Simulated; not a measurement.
Level of theory: DFT PBEsol, scalar-relativistic, plane waves, PAW.

Cutoff 420 eV; k points 9×9×4 on the computed 3-atom cell (Γ-centred); Gaussian smearing, width 0.02 eV; no spin polarisation.

```xyz
3
Lattice="4.6020 0.0000 0.0000 -2.3010 3.9854 0.0000 0.0000 0.0000 6.8611" Properties=species:S:1:pos:R:3 pbc="T T T"
Bi    0.0000    0.0000    0.0421
Te    0.0000    2.6570    1.9138
Br    2.3010    1.3285    4.9053
```

(1) Is this geometry at equilibrium? Which atom feels the largest force?

(2) Give all forces and the stress.

Spin–orbit coupling is left out, which can shift energies with elements as heavy as these.

## Answers

(1) It isn't. Atom 2 (Te) feels (0.00, 0.00, -1.39) eV/Å, 1.395 eV/Å in size.

(2)
```csv
atom,Fx,Fy,Fz
Bi1,0.000,0.000,0.676
Te2,0.000,0.000,-1.395
Br3,0.000,0.000,0.719
```
Stress (GPa, compression positive):
```
-6.10  0.00  0.00
 0.00 -6.10  0.00
 0.00  0.00 -6.09
```

The PBEsol single point behind this (3 atoms in its input) took 24 s of wall time on one thread (processor not recorded). Command: `dft run input.yaml --threads 1 --pin off --max-ram 1331MiB --backend cpu --events-out ev --progress --plain --runs-dir out`. The program was a development build.
